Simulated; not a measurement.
# As on a Zr site in ZrSiO4

All numbers are calculated (PBEsol, collinear spin where a state has unpaired electrons to hold, no spin-orbit coupling; PAW set soft_2, 420 eV, k-mesh 2×2×2), not measured.

The relaxed host crystal (Kohn–Sham gap 4.70 eV over the whole zone):

```yaml
crystal:
  lattice:
    - [-3.30809, 3.30809, 2.98847]
    - [3.30809, -3.30809, 2.98847]
    - [3.30809, 3.30809, -2.98847]
  atoms:
    - { symbol: Zr, position: [0.00000, 0.00000, 0.00000] }
    - { symbol: Zr, position: [0.75000, 0.25000, 0.50000] }
    - { symbol: Si, position: [0.50000, 0.50000, 0.00000] }
    - { symbol: Si, position: [0.25000, 0.75000, 0.50000] }
    - { symbol: O, position: [0.13461, 0.31898, 0.81563] }
    - { symbol: O, position: [0.06898, 0.75335, 0.68437] }
    - { symbol: O, position: [0.06898, 0.38461, 0.31563] }
    - { symbol: O, position: [0.50335, 0.31898, 0.18437] }
    - { symbol: O, position: [0.68102, 0.49665, 0.81563] }
    - { symbol: O, position: [0.61539, 0.93102, 0.68437] }
    - { symbol: O, position: [0.24665, 0.93102, 0.31563] }
    - { symbol: O, position: [0.68102, 0.86539, 0.18437] }
```

Supercell of 36 atoms, rows of the matrix [[0,-1,-1],[1,0,1],[-2,-1,0]] times the cell vectors; As on a Zr site at (0.000, 0.000, 0.000) in fractions of the cell above. Atoms are relaxed at the host's cell; charged cells sit in a uniform background. The cell loses 1 of its 6 Zr, so this is a heavily doped crystal.

Question: How does the lattice relax around the defect, and where do the electrons go?

Answer: Distances from the As atom (Å), by shell of the perfect crystal:

| shell | perfect crystal | charge +1 | charge 0 |
| --- | --- | --- | --- |
| 4 O | 2.13 | 2.12 | 2.13 |
| 4 O | 2.26 | 2.21 | 2.26 |
| 2 Si | 2.99 | 2.96 | 2.98 |

```csv
charge,moment of the cell (μB),moment on As (μB),gap of the cell on the mesh (eV),carriers
+1,0.00,0.00,0.02,in a band of the host or near its edge
0,0.50,0.08,0.00,"level in the gap, partly filled"
```

On this mesh the host's own supercell has a gap of 4.73 eV.

Question: What do these numbers say about the valence and the carriers?

Answer: At charge +1 a carrier lies in a band of the host or at its edge (levels aligned by the semicore states), so it isn't shown to be bound to the defect (semilocal functionals spread carriers too far and can miss a bound one), and no level is taken from that state. At charge 0 a level in the gap is left partly filled; a distortion or another spin state could split it and lower the energy.

Formation energy of the neutral defect: 9.84 eV, taking atoms from and to the elements' standard states (no corrections for gases), so it belongs to those chemical potentials alone.

No transition between neighbouring charges can be given. Lowest charge for a Fermi level at mid gap: 0, at the conduction band bottom: 0 (among the charges +1, 0).

Relaxed cell at charge 0:

```
ZrSiO4 As_Zr charge 0
1.0
    -6.6162    0.0000    0.0000
     0.0000    6.6162    0.0000
     3.3081   -3.3081   -8.9654
As Zr Si O
1 5 6 24
Direct
  0.0000 0.0000 0.0000
  0.3334 0.3334 0.6668
  0.6666 0.6666 0.3332
  0.2500 0.7500 0.5000
  0.5839 0.0839 0.1677
  0.9161 0.4161 0.8323
  0.8340 0.8340 0.6680
  0.1660 0.1660 0.3320
  0.5000 0.5000 0.0000
  0.7500 0.2500 0.5000
  0.0836 0.5836 0.1673
  0.4164 0.9164 0.8327
  0.8941 0.7089 0.7881
  0.2266 0.0422 0.4533
  0.5606 0.3769 0.1213
  0.6253 0.3101 0.6201
  0.9594 0.6437 0.2873
  0.2955 0.9787 0.9574
  0.9948 0.3101 0.6201
  0.3280 0.6437 0.2873
  0.6619 0.9787 0.9574
  0.2266 0.4110 0.4533
  0.5606 0.7444 0.1213
  0.8941 0.0793 0.7881
  0.9578 0.7734 0.5467
  0.2911 0.1059 0.2119
  0.6231 0.4394 0.8787
  0.6899 0.3747 0.3799
  0.0213 0.7045 0.0426
  0.3563 0.0406 0.7127
  0.6899 0.0052 0.3799
  0.0213 0.3381 0.0426
  0.3563 0.6720 0.7127
  0.9207 0.1059 0.2119
  0.2556 0.4394 0.8787
  0.5890 0.7734 0.5467
```

Caveats: semilocal functionals make gaps too small, which shifts levels too; small supercell, so energies and levels can be off by tenths of an eV; the atoms kept the symmetry of the start, so a distorted state could lie lower; the program doubts the potential alignment, as is usual in cells this small.

Run times: 6 of the runs behind this took 5.6 s to 1.8 min of wall time each (median 24 s), on 8 threads of Arm Neoverse N1. Among them: PBEsol single point (36 atoms), 5.6 s; PBEsol cell relaxation (12 atoms), 24 s; PBEsol relaxation (2 runs, 36 atoms), 23 to 46 s each; PBEsol phonon run, 1.8 min. Launch command: `dft run input.yaml --threads 8 --pin off --max-ram 16384MiB --backend cpu --events-out ev --progress --plain --runs-dir out`. The times give a sense of scale, and aren't a controlled comparison. The machines were shared with other jobs. The program was a development build.
